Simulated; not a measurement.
# EuGe3Pt (I4mm): notebook

Runs on EuGe3Pt. Level: PBE. Tasks: single point.

Program: an electronic-structure code. These are calculated values, not measurements. Logs are shortened: lines on timing, memory, paths and dates and some standing lists are left out, and cuts for length are marked.

### Step 1. Starting point

It takes space group I4mm (No. 107, tetragonal). The conventional cell has a = 4.463 Å, b = 4.463 Å, c = 10.062 Å, α = 90.00°, β = 90.00°, γ = 90.00°. Around Pt (site symmetry 4mm) lie 5 Ge at 2.45 to 2.49 Å. Around Eu (site symmetry 4mm) lie 12 Ge at 3.30 to 3.41 Å and 5 Pt at 3.49 to 3.55 Å. Ge (site symmetry 2mm) is surrounded by 2 Pt at 2.49 Å and 2 Ge at 2.68 Å. Around Ge (site symmetry 4mm) lie 1 Pt at 2.45 Å and 4 Ge at 2.68 Å.

### Step 2. Single point, PBE

The input, input.yaml:

```yaml
crystal:
  lattice:
    - [-2.23165, 2.23165, 5.03125]
    - [2.23165, -2.23165, 5.03125]
    - [2.23165, 2.23165, -5.03125]
  atoms:
    - { symbol: Pt, position: [0.64751, 0.64751, 0.0] }
    - { symbol: Eu, position: [0.0, 0.0, 0.0] }
    - { symbol: Ge, position: [0.25688, 0.75688, 0.5] }
    - { symbol: Ge, position: [0.75688, 0.25688, 0.5] }
    - { symbol: Ge, position: [0.4045, 0.4045, 0.0] }
hamiltonian:
  xc: pbe
  pseudopotentials: { kind: paw }
kpoints:
  mp_grid: { grid: [8, 8, 8] }
scf:
  occupations: { method: fermi_dirac, width: 0.05 }
output:
  forces: true
  stress: true
  eigenvalues: true
```

Potentials or basis: built-in PAW.

Run with:

```console
> dft run input.yaml --threads 2 --pin off --max-ram 5632MiB --backend cpu --events-out ev --progress --plain --runs-dir out
```

The log of the run:

```text
Warning: RAYON_NUM_THREADS=2 ignored (pool sized by the plan → 2); use --threads N
Engine: dft, aarch64-unknown-linux-gnu
Pseudopotentials: kind: paw
Pseudopotential: Pt, paw, valence charge 18, recommended cutoff 420 eV (normal), Pt.paw
Pseudopotential: Eu, paw, valence charge 17, recommended cutoff 420 eV (normal), Eu.paw
Pseudopotential: Ge, paw, valence charge 14, recommended cutoff 420 eV (normal), Ge.paw
Functional definition: PBE
  parameter kappa = 0.804
  parameter beta = 0.06672455060314922
  exchange = pbe_x(kappa = kappa, mu = beta*pi^2/3)
  correlation = pbe_c(beta = beta)
Crystal: 5 atoms, lattice volume = 100.228 Å³
Basis set: ecut = 420 eV, 1977 PW (Γ), exchange–correlation on 80×80×80 points (8 copies of the dense FFT grid, shifted against one another)
Bands: 47, of which v1, the nominal top of the filled ones, is band 39 counted from 1 (38 counted from 0)
Symmetry: 8 space group operations
Space group: I4mm (ITA 107), of the structure as read, at distance tolerance 4.6e-5 Å
k-points: 59 of 512 (time reversal used)
Non-local potential: Pt, projectors of the file, l = 0: 3, l = 1: 2, l = 2: 2, l = 3: 1
Non-local potential: Eu, projectors of the file, l = 0: 3, l = 1: 2, l = 2: 2, l = 3: 3
Non-local potential: Ge, projectors of the file, l = 0: 2, l = 1: 2, l = 2: 3, l = 3: 1
PAW form: soft (Blöchl's): semilocal exchange-correlation on the pseudo side does not see the compensation charge
PAW one-centre angular grid: Pt, 590 points (default); XC on 64 Gauss nodes
PAW one-centre angular grid: Eu, 590 points (default); XC on 64 Gauss nodes
PAW one-centre angular grid: Ge, 590 points (default); XC on 64 Gauss nodes
Initial density: superposition of atomic densities (neutral atoms: chi_scale 0, normalization atom), corrected by the library's trained network
Initial wavefunctions: pseudopotential atomic-orbital guess
Functional: x = pbe(κ = 0.804, μ = 0.2195149727645171), c = pbe(β = 0.06672455060314922)
SCF iter   1: F=—  HF=-34170.758065 eV  |F-HF|=—  |Δ(HF+E_count)|=         —  Δρ=1.24e-2  dr2=1.43e-1  ethr=1.77e-3  ⟨swp⟩=6.4  Hψ=9588  notcnv=0
preconditioner: auto → Kerker (q_TF=auto, 2.611 Å⁻¹)  [metal: Δε(μ)=0.000 eV  Ē_g=15.816 eV  σ=0.050 eV  W_gap=0.00  n_scr=32 (ndim 8)  ℏωp=30.4 eV  f_vac=0.000  D(μ)=53.66/eV (n_scr^D=1618)]
SCF iter   2: F=—  HF=-34170.776738 eV  |F-HF|=—  |Δ(HF+E_count)|=   1.87e-2  Δρ=2.61e-2  dr2=2.26e-1  ethr=1.86e-4  ⟨swp⟩=1.5  Hψ=3369  notcnv=0  defer=4  recentre
SCF iter   3: F=—  HF=-34170.794661 eV  |F-HF|=—  |Δ(HF+E_count)|=   1.79e-2  Δρ=3.81e-2  dr2=4.71e-1  ethr=1.86e-4  ⟨swp⟩=1.5  Hψ=2805  notcnv=0  defer=4
SCF iter   4: F=—  HF=-34170.761112 eV  |F-HF|=—  |Δ(HF+E_count)|=   3.35e-2  Δρ=1.00e-2  dr2=6.84e-2  ethr=1.86e-4  ⟨swp⟩=1.0  Hψ=2767  notcnv=0  defer=4
SCF iter   5: F=—  HF=-34170.762443 eV  |F-HF|=—  |Δ(HF+E_count)|=   1.33e-3  Δρ=6.33e-3  dr2=2.91e-2  ethr=8.89e-5  ⟨swp⟩=1.0  Hψ=2763  notcnv=0  defer=4
SCF iter   6: F=—  HF=-34170.776599 eV  |F-HF|=—  |Δ(HF+E_count)|=   1.42e-2  Δρ=4.57e-3  dr2=3.52e-3  ethr=3.78e-5  ⟨swp⟩=1.0  Hψ=2767  notcnv=0  defer=4
SCF iter   7: F=—  HF=-34170.790712 eV  |F-HF|=—  |Δ(HF+E_count)|=   1.41e-2  Δρ=6.47e-3  dr2=9.53e-3  ethr=4.57e-6  ⟨swp⟩=1.0  Hψ=2789  notcnv=0  defer=4
SCF iter   8: F=—  HF=-34170.821340 eV  |F-HF|=—  |Δ(HF+E_count)|=   3.06e-2  Δρ=6.88e-3  dr2=1.40e-2  ethr=4.57e-6  ⟨swp⟩=2.0  Hψ=4957  notcnv=0  defer=4
SCF iter   9: F=—  HF=-34170.824373 eV  |F-HF|=—  |Δ(HF+E_count)|=   3.03e-3  Δρ=2.78e-3  dr2=1.94e-3  ethr=4.57e-6  ⟨swp⟩=2.0  Hψ=4459  notcnv=0  defer=4
SCF iter  10: F=—  HF=-34170.823934 eV  |F-HF|=—  |Δ(HF+E_count)|=   4.38e-4  Δρ=2.64e-3  dr2=1.81e-3  ethr=2.52e-6  ⟨swp⟩=2.0  Hψ=4334  notcnv=0  defer=9
SCF iter  11: F=—  HF=-34170.817245 eV  |F-HF|=—  |Δ(HF+E_count)|=   6.69e-3  Δρ=4.75e-3  dr2=5.41e-3  ethr=2.35e-6  ⟨swp⟩=1.7  Hψ=3771  notcnv=0  defer=9  recentre
SCF iter  12: F=—  HF=-34170.824662 eV  |F-HF|=—  |Δ(HF+E_count)|=   7.42e-3  Δρ=2.16e-3  dr2=6.21e-4  ethr=2.35e-6  ⟨swp⟩=2.9  Hψ=5434  notcnv=0  defer=9
SCF iter  13: F=—  HF=-34170.827410 eV  |F-HF|=—  |Δ(HF+E_count)|=   2.75e-3  Δρ=1.56e-3  dr2=5.16e-4  ethr=8.07e-7  ⟨swp⟩=3.0  Hψ=5313  notcnv=0  defer=9
SCF iter  14: F=—  HF=-34170.817746 eV  |F-HF|=—  |Δ(HF+E_count)|=   9.66e-3  Δρ=5.58e-3  dr2=7.56e-3  ethr=6.70e-7  ⟨swp⟩=2.0  Hψ=5020  notcnv=0  defer=9  recentre
SCF iter  15: F=—  HF=-34170.828604 eV  |F-HF|=—  |Δ(HF+E_count)|=   1.09e-2  Δρ=6.43e-4  dr2=1.41e-4  ethr=6.70e-7  ⟨swp⟩=2.0  Hψ=5020  notcnv=0  defer=9
SCF iter  16: F=—  HF=-34170.828675 eV  |F-HF|=—  |Δ(HF+E_count)|=   7.08e-5  Δρ=3.20e-4  dr2=3.75e-5  ethr=1.84e-7  ⟨swp⟩=2.0  Hψ=3041  notcnv=0  defer=9
SCF iter  17: F=—  HF=-34170.828696 eV  |F-HF|=—  |Δ(HF+E_count)|=   2.15e-5  Δρ=7.98e-5  dr2=3.00e-6  ethr=4.87e-8  ⟨swp⟩=1.0  Hψ=2764  notcnv=0  defer=9
SCF iter  18: F=—  HF=-34170.828697 eV  |F-HF|=—  |Δ(HF+E_count)|=   3.51e-7  Δρ=3.27e-5  dr2=3.21e-7  ethr=3.90e-9  ⟨swp⟩=2.0  Hψ=4842  notcnv=0  defer=9
SCF iter  19: F=—  HF=-34170.828697 eV  |F-HF|=—  |Δ(HF+E_count)|=   4.13e-7  Δρ=2.04e-5  dr2=1.57e-7  ethr=4.17e-10  ⟨swp⟩=2.0  Hψ=4860  notcnv=0  defer=9
SCF iter  20: F=-34170.828697 eV  HF=-34170.828697 eV  |F-HF|=2.31e-8  |Δ(HF+E_count)|=   2.75e-8  Δρ=5.81e-6  dr2=2.11e-8  ethr=1.30e-10  ⟨swp⟩=4.9  Hψ=9689  notcnv=0
SCF 1 converged in 20 iterations: F = -34170.828697 eV  dr2 = 2.11e-8
SCF converged after 20 iterations
Free energy (F): -34170.828697 eV
Harris-Foulkes:  -34170.828697 eV  (|F-HF|=2.31e-8)
Internal energy: -34170.595092 eV  (E = F + TS)
E sigma→0 (E₀):  -34170.711895 eV
Entropy (-TS):   -0.233605 eV (-46.721 meV/atom)
Fermi energy:    13.989914 eV
--- Per-component energies (eV) ---
  E_band       = -504.172542
  E_kinetic    = 1334.960939
  E_local      = -10338.815414  (includes V_loc(G=0)·N_el)
  E_nonlocal   = 1905.864667
  E_hartree    = 4363.087795
  E_xc         = -672.817161
  E_vxc        = -708.771584  (∫ρ·V_xc dr)
  E_paw        = -21883.973733  (= ΣΔE_a)
  E_vpaw       = -1423.591193  (= ΣTr[D̂ρ^β])
  E_aug_tail   = 0.001137  (compensation charges beyond the density's cutoff)
  E_ewald      = -8878.903322
  E_smearing   = -0.233605  (= −TS)
  E_closure    = -0.000000  (closes the sum)
  Σ components = -34170.828697   (vs F -34170.828697, Δ=0.00e0)
--- Forces (eV/Å), atoms counted from 1 ---
  atom   1  Pt    -0.00000000     0.00000000    -0.09091240
  atom   2  Eu     0.00000000     0.00000000    -0.28232095
  atom   3  Ge    -0.00000000     0.00000000     0.18379976
  atom   4  Ge     0.00000000    -0.00000000     0.18379976
  atom   5  Ge    -0.00000000     0.00000000     0.00563504
  max |Σ_I F_I| component: 1.20e-6 eV/Å
--- Stress (GPa, compression-positive) ---
        0.635384       0.000000      -0.000000
        0.000000       0.635384       0.000000
       -0.000000       0.000000      -0.503332
  P = ⅓ Tr σ = 0.2558 GPa (2.558 kbar)
--- Band table (eV; the first three rows and the last of 59) ---
  k-point 0: bands = ["-85.1185", "-39.3579", "-39.3579", "-39.3573", "-27.0055", "-10.8473", "-10.8459", "-10.8124", "-10.8089", "-10.8089", "-10.7476", "-10.7448", "-10.7316", "-10.7316", "-10.7181", "-10.6285", "-10.6157", "-10.6056", "-10.5889", "-10.5889", "-5.9675", "-5.9060", "-5.9060", "1.6047", "6.3319", "6.4789", "8.5751", "8.5751", "9.6902", "10.1530", "10.5203", "10.5984", "11.8456", "11.8456", "13.5812", "13.5812", "13.8776", "13.8776", "13.9432", "14.1916", "14.2188", "14.6117", "14.6117", "14.6569", "14.7721", "17.1048", "17.9149"]
  k-point 1: bands = ["-85.1185", "-39.3580", "-39.3580", "-39.3573", "-27.0049", "-10.8472", "-10.8383", "-10.8162", "-10.8095", "-10.8061", "-10.7523", "-10.7441", "-10.7361", "-10.7318", "-10.7174", "-10.6284", "-10.6143", "-10.6082", "-10.5880", "-10.5878", "-5.9645", "-5.9202", "-5.9165", "1.8451", "5.9848", "6.4539", "8.3406", "8.6710", "9.9300", "10.0150", "10.3718", "10.8137", "12.0701", "12.2968", "12.7491", "13.1349", "13.8686", "13.8750", "13.9540", "14.0697", "14.1182", "14.2188", "14.2197", "15.1828", "15.9944", "16.6163", "17.3804"]
  k-point 2: bands = ["-85.1185", "-39.3583", "-39.3583", "-39.3572", "-27.0035", "-10.8457", "-10.8256", "-10.8207", "-10.8109", "-10.8018", "-10.7711", "-10.7465", "-10.7345", "-10.7315", "-10.7162", "-10.6284", "-10.6116", "-10.6091", "-10.5885", "-10.5863", "-5.9599", "-5.9481", "-5.9418", "2.5209", "5.3660", "6.2579", "8.1152", "8.9405", "9.5021", "9.9766", "10.2289", "10.9445", "11.7088", "11.9821", "12.2783", "13.8199", "13.8544", "13.8603", "13.9509", "14.0384", "14.0862", "14.1996", "14.5195", "15.4757", "16.1028", "17.3119", "17.5166"]
  k-point 58: bands = ["-85.1185", "-39.3579", "-39.3579", "-39.3574", "-27.0053", "-10.8482", "-10.8456", "-10.8121", "-10.8088", "-10.8088", "-10.7448", "-10.7447", "-10.7315", "-10.7315", "-10.7192", "-10.6287", "-10.6153", "-10.6066", "-10.5884", "-10.5884", "-6.0018", "-5.9094", "-5.9094", "2.2308", "5.0853", "6.1702", "8.9050", "8.9522", "8.9522", "10.1749", "10.9171", "10.9171", "11.2360", "13.1445", "13.9168", "13.9168", "13.9502", "14.0151", "14.0151", "14.1047", "14.1274", "15.2233", "15.2233", "15.4633", "15.6060", "16.2862", "16.8179"]
```

Run time: 29 s. Hardware: 2 threads of Arm Neoverse V1, shared host; peak memory 0.5 GiB.

Results:

* Free energy: -34170.8287 eV
* Pressure: 0.3 GPa
* Largest force: 0.282 eV/Å
* Band gap on the k mesh: none (metal or under the smearing width)

Forces on the atoms (eV/Å):
```
Pt   0.000  0.000 -0.091
Eu   0.000  0.000 -0.282
Ge   0.000  0.000  0.184
Ge   0.000  0.000  0.184
Ge   0.000  0.000  0.006
```

Stress tensor (GPa, compression positive):
```
 0.64  0.00  0.00
 0.00  0.64  0.00
 0.00  0.00 -0.50
```

Caveat: without U or exact exchange the f levels are misplaced, which can close gaps and shift moments and volumes.

### Step 3. Single point, PBE, collinear spin, ferromagnetic start

input.yaml, as its differences from that of step 2:

```diff
@@ -7,3 +7,3 @@
     - { symbol: Pt, position: [0.64751, 0.64751, 0.0] }
-    - { symbol: Eu, position: [0.0, 0.0, 0.0] }
+    - { symbol: Eu, position: [0.0, 0.0, 0.0], spin: 7.0 }
     - { symbol: Ge, position: [0.25688, 0.75688, 0.5] }
@@ -14,2 +14,4 @@
   pseudopotentials: { kind: paw }
+magnetization:
+  spin_polarized: true
 kpoints:
```

Potentials or basis: built-in PAW.

Run with:

```console
> dft run input.yaml --threads 2 --pin off --max-ram 5632MiB --backend cpu --events-out ev --progress --plain --runs-dir out
```

Wall time 58 s (2 threads of Arm Neoverse V1, shared host); peak memory 0.69 GiB.

Results (log left out):

| Property | Result |
| --- | --- |
| Free energy | -34177.7515 eV |
| Pressure | 2.5 GPa |
| Largest force | 0.164 eV/Å |
| Band gap on the k mesh | none (metal or under the smearing width) |
| Net moment | 6.78 μB per cell |
| Absolute moment | 6.98 μB per cell |
| Site moments | Pt -0.02; Eu +6.74; Ge -0.02, -0.01 μB |

Forces in eV/Å, atoms in the order of the input:
```
Pt   0.000  0.000 -0.151
Eu   0.000  0.000 -0.126
Ge   0.000  0.000  0.164
Ge   0.000  0.000  0.164
Ge   0.000  0.000 -0.052
```

Stress tensor (GPa, compression positive):
```
2.79 0.00 0.00
0.00 2.79 0.00
0.00 0.00 2.04
```

Levels at points of the mesh, in eV from the Fermi level:
Spin up:
| k point | band 40 | band 41 | band 42 | band 43 | band 44 | band 45 |
| --- | --- | --- | --- | --- | --- | --- |
| (0.00, 0.00, 0.00) | -0.32 | -0.31 | 0.53 | 0.53 | 0.70 | 0.82 |
| (0.00, 0.00, -0.50) | -0.36 | -0.35 | -0.32 | 2.04 | 3.05 | 3.49 |
| (0.00, -0.50, 0.00) | -0.33 | -0.31 | 0.11 | 0.29 | 1.18 | 1.64 |
| (-0.50, -0.50, -0.50) | -0.28 | -0.28 | 1.24 | 1.24 | 1.48 | 1.63 |
Spin down:
| k point | band 32 | band 33 | band 34 | band 35 | band 36 | band 37 | band 38 | band 39 |
| --- | --- | --- | --- | --- | --- | --- | --- | --- |
| (0.00, 0.00, 0.00) | -3.27 | -2.03 | -2.03 | 0.20 | 0.20 | 0.92 | 1.08 | 3.76 |
| (0.00, 0.00, -0.50) | -3.49 | -2.57 | -2.45 | -2.31 | 2.14 | 3.02 | 3.65 | 3.84 |
| (0.00, -0.50, 0.00) | -3.34 | -2.15 | -1.32 | -0.42 | -0.01 | 1.29 | 1.82 | 2.33 |
| (-0.50, -0.50, -0.50) | -2.95 | -2.66 | -0.66 | 1.63 | 1.63 | 1.87 | 1.93 | 2.40 |

Caveat: without U or exact exchange the f levels are misplaced, which can close gaps and shift moments and volumes. Spin-orbit coupling is left out, which matters for the levels of Eu, Pt.

### Step 4. Single point, PBE, collinear spin, random start

input.yaml, as its differences from that of step 3:

```diff
@@ -7,3 +7,3 @@
     - { symbol: Pt, position: [0.64751, 0.64751, 0.0] }
-    - { symbol: Eu, position: [0.0, 0.0, 0.0], spin: 7.0 }
+    - { symbol: Eu, position: [0.0, 0.0, 0.0], spin: 4.29 }
     - { symbol: Ge, position: [0.25688, 0.75688, 0.5] }
```

Run with:

```console
> dft run input.yaml --threads 2 --pin off --max-ram 5632MiB --backend cpu --events-out ev --progress --plain --runs-dir out
```

Wall time 59 s (2 threads of Arm Neoverse V1, shared host); peak memory 0.68 GiB.

The run converged. Its results:

```yaml
Free_energy: -34177.7515 eV
Pressure: 2.5 GPa
Largest_force: 0.164 eV/Å
Band_gap_on_the_k_mesh: none (metal or under the smearing width)
Net_moment: 6.78 μB per cell
Absolute_moment: 6.98 μB per cell
Site_moments: Pt -0.02; Eu +6.74; Ge -0.02, -0.01 μB
```

Forces in eV/Å, atoms in the order of the input:
```
Pt   0.000  0.000 -0.151
Eu   0.000  0.000 -0.126
Ge   0.000  0.000  0.164
Ge   0.000  0.000  0.164
Ge   0.000  0.000 -0.052
```

Stress tensor (GPa, compression positive):
```
2.79 0.00 0.00
0.00 2.79 0.00
0.00 0.00 2.04
```

Levels at points of the mesh, in eV from the Fermi level:
Spin up:
```
              k point  band 39  band 40  band 41  band 42  band 43  band 44  band 45  band 46
   (0.00, 0.00, 0.00)    -0.36    -0.32    -0.31     0.53     0.53     0.70     0.82     3.11
  (0.00, 0.00, -0.50)    -0.36    -0.36    -0.35    -0.33     2.04     3.05     3.49     3.57
  (0.00, -0.50, 0.00)    -0.35    -0.33    -0.31     0.11     0.29     1.18     1.64     1.90
(-0.50, -0.50, -0.50)    -0.35    -0.28    -0.28     1.24     1.24     1.48     1.63     2.36
```
Spin down:
```tsv
k point	band 32	band 33	band 34	band 35	band 36	band 37	band 38	band 39
(0.00, 0.00, 0.00)	-3.27	-2.03	-2.03	0.20	0.20	0.92	1.08	3.76
(0.00, 0.00, -0.50)	-3.49	-2.57	-2.45	-2.31	2.14	3.02	3.65	3.84
(0.00, -0.50, 0.00)	-3.34	-2.15	-1.32	-0.42	-0.01	1.29	1.82	2.33
(-0.50, -0.50, -0.50)	-2.95	-2.66	-0.66	1.63	1.63	1.87	1.93	2.40
```

Caveat: without U or exact exchange the f levels are misplaced, which can close gaps and shift moments and volumes. The state reached can hang on the start; a lower one may exist.

### Step 5. Summary

```csv
spin,gap on the mesh (eV),pressure (GPa),moment (μB),largest force (eV/Å)
off,none,0.3,-,0.28
"collinear, ferromagnetic start",none,2.5,6.78,0.16
"collinear, random start",none,2.5,6.78,0.16
```

Alike in all rows: task single point; level PBE; potentials or basis built-in PAW; cell as given; k mesh 8 × 8 × 8; cutoff (eV) 420; smearing fermi-dirac 0.05 eV.

Every run on the cell as given and a fine mesh finds a metal.

Caveats: without U or exact exchange the f levels are misplaced, which can close gaps and shift moments and volumes.

Absolute energies hang on the potentials; compare differences alone.
